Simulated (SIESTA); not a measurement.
Crystal: NbRh.

```
Rh Nb
1.0
     2.84200    0.00000    0.00000
     0.00000    2.84200    0.00000
     0.00000    0.00000    3.80900
Rh Nb
1 1
Direct
  0.50000 0.50000 0.50000
  0.00000 0.00000 0.00000
```

- Program: SIESTA 5.4.2
- Task: relaxation of cell and atoms
- Functional: PBE
- Potentials or basis: PseudoDojo 0.4 standard (PBE files)
- Basis: DZP (energy shift 0.003 Ry; two zetas on semicore shells)
- Grid cutoff: 1200 Ry
- Energy shift: 0.003 Ry
- k mesh: 7 × 7 × 5
- Occupations: fermi-dirac, width 0.05 eV
- Spin: no spin polarisation

At the start: pressure 10.8 GPa; volume 15.38 Å³/atom.

Q: Where does the relaxation end?

A: Over 10 steps the energy falls by 23.7 meV/atom and the volume is 16.08 Å³/atom (+4.5 %); space group P4/mmm (No. 123, to 0.05 Å).

Step by step:
```csv
step,energy change (eV),largest force (eV/Å),pressure (GPa),volume (Å³)
1,0.0000,0.0000,10.81,30.77
2,-0.0098,0.0000,9.40,30.92
3,-0.0420,0.0000,0.69,32.03
4,-0.0352,0.0000,-3.59,32.69
5,-0.0336,0.0000,4.78,31.47
6,-0.0240,0.0000,7.31,31.17
7,-0.0468,0.0000,0.00,32.15
8,-0.0473,0.0000,-0.71,32.26
9,-0.0474,0.0000,0.04,32.15
10,-0.0474,0.0000,-0.01,32.16
```

Final structure:
```xyz
2
Lattice="2.9002 0.0000 0.0000 0.0000 2.9002 0.0000 0.0000 0.0000 3.8230" Properties=species:S:1:pos:R:3 pbc="T T T"
Rh    1.4501    1.4501    1.9115
Nb    0.0000    0.0000    0.0000
```

Caveat: the basis of atomic orbitals isn't converged, which shifts pressures, moduli and gaps.

Timing: the PBE cell relaxation behind this (2 atoms in its input) needed 14 min of wall time on one thread of Intel Xeon 6975P-C (Granite Rapids). The command was `siesta NbRh.fdf > NbRh.out 2>&1`. The host was shared with other jobs, which can slow a run.
